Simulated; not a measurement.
# SrH₄N₂, one structure, two calculations

Cell: a computed structure from the Materials Project (it need not be an observed phase), atoms as given.

```cif
data_SrH4N2
_symmetry_space_group_name_H-M 'I4_1/amd:1'
_symmetry_Int_Tables_number 141
_cell_length_a 5.4675
_cell_length_b 5.4675
_cell_length_c 10.9956
_cell_angle_alpha 90.000
_cell_angle_beta 90.000
_cell_angle_gamma 90.000
loop_
_atom_site_label
_atom_site_type_symbol
_atom_site_symmetry_multiplicity
_atom_site_Wyckoff_symbol
_atom_site_fract_x
_atom_site_fract_y
_atom_site_fract_z
Sr Sr 4 a 0.0000 0.5000 0.2500
H H 16 h 0.1471 0.5000 0.9541
N N 8 e 0.0000 0.5000 0.4881
```

One atom of each set is listed; the run and its k-mesh use a cell of 14 atoms with edges of 6.72, 6.72, 6.72 Å.

First run. All values are calculated (DFT, PBE, plane waves and PAW, scalar-relativistic, 420 eV cutoff, Γ-centred 7×7×7 k-points, Fermi–Dirac smearing 0.02 eV), not measured.

```
site  V_zz (10²¹ V/m²)     η
  Sr             -3.92  0.00
   H              3.79  0.09
   N             -7.27  0.82
```

Second run. The same atoms and settings, except that the functional is r2SCAN and the cutoff is 500 eV.

Problem. What does the second run give?

Solution. 

```
site   V_zz     η  change of V_zz
  Sr  -3.92  0.00            0.00
   H   3.76  0.09           -0.03
   N  -7.72  0.80           -0.45
```

The largest change of V_zz is on N, from -7.27 to -7.72. In per cent, |V_zz| changes by 0 on Sr, -1 on H, +6 on N (all sites that start above 0.5).

Without spin–orbit coupling (the program notes it for Sr) the gradients can shift by some per cent, and by up to a factor of two, as the program warns.

Run times: of two timed runs behind this (inputs of 14 atoms), the shorter took 20 s of wall time and the longer 46 s, on one thread of Arm Neoverse V1. Launch command: `dft run input.yaml --threads 1 --pin off --max-ram 2560MiB --backend cpu --events-out ev --progress --plain --runs-dir out`. The hosts were shared, so the times are rough. The program was a development build.
